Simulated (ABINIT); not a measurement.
Crystal: YHg.

```xyz
2
Lattice="3.6800 0.0000 0.0000 0.0000 3.6800 0.0000 0.0000 0.0000 3.6800" Properties=species:S:1:pos:R:3 pbc="T T T"
Hg    0.0000    0.0000    0.0000
Y     1.8400    1.8400    1.8400
```

| Property | Result |
| --- | --- |
| Program | ABINIT 10.8.3 (patched build) |
| Task | single point |
| Functional | PBE |
| Potentials or basis | JTH PAW PBE v2.0 |
| Cutoff | 517 eV |
| k mesh | 7 × 7 × 7 |
| Occupations | fermi-dirac, width 0.05 eV |
| Spin | no spin polarisation |

On this cell: pressure 2.6 GPa; largest force zero by symmetry; band gap on the k mesh none (metal or under the smearing width).

The same run follows on a disturbed copy (atoms moved at random, drawn with an rms of 0.05 Å):

```
CELL_PARAMETERS angstrom
3.68000 0.00000 0.00000
0.00000 3.68000 0.00000
0.00000 0.00000 3.68000
ATOMIC_POSITIONS crystal
Hg 0.00011 0.01811 0.01007
Y 0.50608 0.48903 0.51406
```

**Question.** What does the disturbed cell give?

**Answer.** The energy (extrapolated to zero smearing) moves by +8.4 meV/atom; pressure 2.8 GPa; largest force 0.303 eV/Å; band gap on the k mesh none (metal or under the smearing width).

Forces in eV/Å, atoms in the order of the input:
```
Hg   0.062 -0.293  0.042
Y   -0.062  0.293 -0.042
```

Stress tensor (GPa, compression positive):
```
 2.87 -0.09  0.01
-0.09  2.71 -0.06
 0.01 -0.06  2.88
```

Timing: of two timed runs behind this (PBE single point; inputs of 2 atoms), the shorter took 22 s of wall time and the longer 2.6 min, on one thread of Arm Neoverse V1. Launch command: `abinit run.abi > log 2>&1`. The hosts were shared with other jobs.
